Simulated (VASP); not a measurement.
Input of a VASP 6.6.1 run:

Contents of POSCAR:

```
BP
1.0
    3.1883156361      0.0000000000      0.0000000000
   -1.5941578181      2.7611623362      0.0000000000
    0.0000000000      0.0000000000      5.2900735300
P B
2 2
Direct
    0.3333333333      0.6666666667      0.3745926600
    0.6666666667      0.3333333333      0.8745926600
    0.3333333333      0.6666666667      0.0004073400
    0.6666666667      0.3333333333      0.5004073400
```

Contents of INCAR.step1:

```
SYSTEM = BP
PREC     = Accurate       ! precision mode
ENCUT    = 520            ! plane-wave cutoff, eV
EDIFF    = 1E-5           ! SCF threshold, eV
ISMEAR   = -1             ! smearing method
SIGMA    = 0.05           ! smearing width, eV
LREAL    = .FALSE.        ! projectors in reciprocal space
LASPH    = .TRUE.         ! aspherical terms in the spheres
NELM     = 100            ! most SCF steps
ALGO     = Normal         ! electronic algorithm
ISIF     = 2              ! what is computed and relaxed
LWAVE    = .TRUE.         ! write WAVECAR
LCHARG   = .FALSE.        ! write CHGCAR
NBANDS   = 16             ! bands
GGA      = PE             ! functional
```

INCAR.step2

```
SYSTEM = BP
PREC     = Accurate       ! precision mode
ENCUT    = 520            ! plane-wave cutoff, eV
EDIFF    = 1E-7           ! SCF threshold, eV
ISMEAR   = -1             ! smearing method
SIGMA    = 0.05           ! smearing width, eV
LREAL    = .FALSE.        ! projectors in reciprocal space
LASPH    = .TRUE.         ! aspherical terms in the spheres
NELM     = 100            ! most SCF steps
ALGO     = Normal         ! electronic algorithm
ISIF     = 2              ! what is computed and relaxed
LWAVE    = .FALSE.        ! write WAVECAR
LCHARG   = .FALSE.        ! write CHGCAR
GGA      = PE             ! functional
LHFCALC  = .TRUE.         ! exact exchange
AEXX     = 0.05           ! exact-exchange fraction
PRECFOCK = Fast         
HFRCUT   = -1           
NBANDS   = 16             ! bands
ISTART   = 1
```

The input KPOINTS:

```
Automatic mesh
0
G
  5 5 3
  0 0 0
```

Potentials or basis: VASP PAW PBE potentials, release 64 (P, B).

The run is started by

```sh
$ cat potpaw_PBE.64/P/POTCAR potpaw_PBE.64/B/POTCAR > POTCAR
$ cp INCAR.step1 INCAR
$ mpirun -np 1 vasp_std > vasp.out
$ cp INCAR.step2 INCAR
$ mpirun -np 1 vasp_std > vasp.out
```

(1) What does it give for the pressure?

(2) What does it give for the largest force?

(3) Estimate the band gap on the k mesh.

Answers

(1) 1.0 GPa.

(2) 0.026 eV/Å.

(3) 1.61 eV, indirect (least direct gap 3.05 eV).

Caveat: the k mesh is coarse (spacing up to 0.46 Å⁻¹), so the values aren't converged, least of all with exact exchange; the PAW data sets were made with another functional, which shifts forces and pressure a little; an odd mesh through Γ misses points on the zone boundary, where band edges often lie.

Run time: the PBE0(alpha) single point behind this (4 atoms in its input) took 2.9 min (wall time) on one MPI rank of Intel Xeon Platinum 8375C (Ice Lake). The host was shared with other jobs.
